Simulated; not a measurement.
Li2Ti4O9: a run for the field gradients

```yaml
crystal:
  lattice:
    - [5.0222499337, 0.0, 0.0]
    - [-2.5111249668, 4.3493960267, 0.0]
    - [0.0, 0.0, 13.81786819]
  atoms:
    - { symbol: Li, position: [0.0, 0.0, 0.64528065], spin: 2.0 }
    - { symbol: Li, position: [0.0, 0.0, 0.85471935] }
    - { symbol: Li, position: [0.0, 0.0, 0.14528065] }
    - { symbol: Li, position: [0.0, 0.0, 0.35471935] }
    - { symbol: Ti, position: [0.3333333333, 0.6666666667, 0.52487631] }
    - { symbol: Ti, position: [0.3333333333, 0.6666666667, 0.81226598] }
    - { symbol: Ti, position: [0.3333333333, 0.6666666667, 0.02487631] }
    - { symbol: Ti, position: [0.3333333333, 0.6666666667, 0.31226598] }
    - { symbol: Ti, position: [0.6666666667, 0.3333333333, 0.68773402] }
    - { symbol: Ti, position: [0.6666666667, 0.3333333333, 0.18773402] }
    - { symbol: Ti, position: [0.6666666667, 0.3333333333, 0.97512369] }
    - { symbol: Ti, position: [0.6666666667, 0.3333333333, 0.47512369] }
    - { symbol: O, position: [0.0, 0.6616549, 0.25] }
    - { symbol: O, position: [0.02562091, 0.64282201, 0.91835516] }
    - { symbol: O, position: [0.35717799, 0.97437909, 0.41835516] }
    - { symbol: O, position: [0.0, 0.3383451, 0.75] }
    - { symbol: O, position: [0.02562091, 0.3827989, 0.41835516] }
    - { symbol: O, position: [0.35717799, 0.3827989, 0.91835516] }
    - { symbol: O, position: [0.3383451, 0.3383451, 0.25] }
    - { symbol: O, position: [0.3827989, 0.35717799, 0.58164484] }
    - { symbol: O, position: [0.6172011, 0.97437909, 0.91835516] }
    - { symbol: O, position: [0.3383451, 0.0, 0.75] }
    - { symbol: O, position: [0.3827989, 0.02562091, 0.08164484] }
    - { symbol: O, position: [0.6172011, 0.64282201, 0.41835516] }
    - { symbol: O, position: [0.6616549, 0.6616549, 0.75] }
    - { symbol: O, position: [0.64282201, 0.6172011, 0.08164484] }
    - { symbol: O, position: [0.97437909, 0.6172011, 0.58164484] }
    - { symbol: O, position: [0.64282201, 0.02562091, 0.58164484] }
    - { symbol: O, position: [0.6616549, 0.0, 0.25] }
    - { symbol: O, position: [0.97437909, 0.35717799, 0.08164484] }
kpoints:
  mp_grid: { grid: [5, 5, 2] }
scf:
  occupations: { method: fermi_dirac, width: 0.02 }
  max_iter: 75
hamiltonian:
  xc: pbe
  pseudopotentials: { kind: paw }
output:
  forces: true
  stress: true
  populations: true
  efg:
    quadrupole_moments_barn: { Li: -0.0401, Ti: 0.247, O: -0.02558 }
    contact_densities: true
```

```sh
dft run input.yaml --threads 1 --pin off --max-ram 2560MiB --backend cpu --events-out ev --progress --plain --runs-dir out
```

Task: What happens when this input is run?

Result: The input was rejected before any iteration. The input holds a moment without spin polarisation. The program says:

```
Error: inconsistent input (magnetization.spin_polarized): false but per-atom `spin:`, `per_species`, `initial_magnetization`, `magnetic_field`, or `spin_locking` is set
```

Against a sound input the change was `crystal.atoms[0].spin`: not typed → 2.0; `scf.max_iter`: not typed → 75.

With the sound settings the run converges and gives V_zz (10²¹ V/m²) Li 0.012 (η 0.00), Ti5 2.66 (η 0.00), Ti6 1.25 (η 0.00), O13 -1.98 (η 0.84), O14 -2.67 (η 0.31); a site carries the number of its first atom in the input.
